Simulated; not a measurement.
**SrN2**

```
CELL_PARAMETERS angstrom
-1.90552 1.90552 3.14503
1.90552 -1.90552 3.14503
1.90552 1.90552 -3.14503
ATOMIC_POSITIONS crystal
Sr 0.00000 0.00000 0.00000
N 0.59929 0.59929 0.00000
N 0.40071 0.40071 0.00000
```

Atom numbers follow the list: Sr1, N2, N3.

The cell is the one relaxed in the Materials Project (mp-10564), not relaxed further here; entries there can be hypothetical.

All numbers are computed: DFT, PBE, all-electron LAPW, scalar-relativistic; DFT, PBE, PAW with the program's default frozen-core files, scalar-relativistic.

For LAPW: a Γ-centred 12×12×12 k mesh, Fermi–Dirac smearing of 0.08 eV, basis error target 1 meV/atom, no spin polarisation. PAW takes a cutoff of 420 eV at this cell. The runs share mesh, smearing and spin set-up. Values come from LAPW unless marked.

```json
{"Löwdin charges (with 0.45 e of the cell spilling out of the atomic basis, so their sizes and signs hang on that basis)": "Sr1 1.72, N2 -0.64 e", "Density of states at the Fermi level (0.2 eV bin)": "1.48 states/eV per cell", "Largest force": "0.078 eV/Å on N2", "Bader charges (from the PAW run)": "Sr1 +1.46, N2 -0.73 e", "Volume per atom": "15.23 Å³"}
```

Task: Give the computed value. Pressure at this cell.

Result: 1.17 GPa.

Task: Band gap: what does the calculation give?

Result: none: bands cross the Fermi level, a metal.

Task: Predict this quantity. Stress xx, yy, zz (compression positive).

Result: 1.46, 1.46, 0.61 GPa.

Of two timed runs behind this (inputs of 3 atoms), the shorter took 27 s of wall time and the longer 3.9 min, on one thread (processor not recorded). The program was a development build.
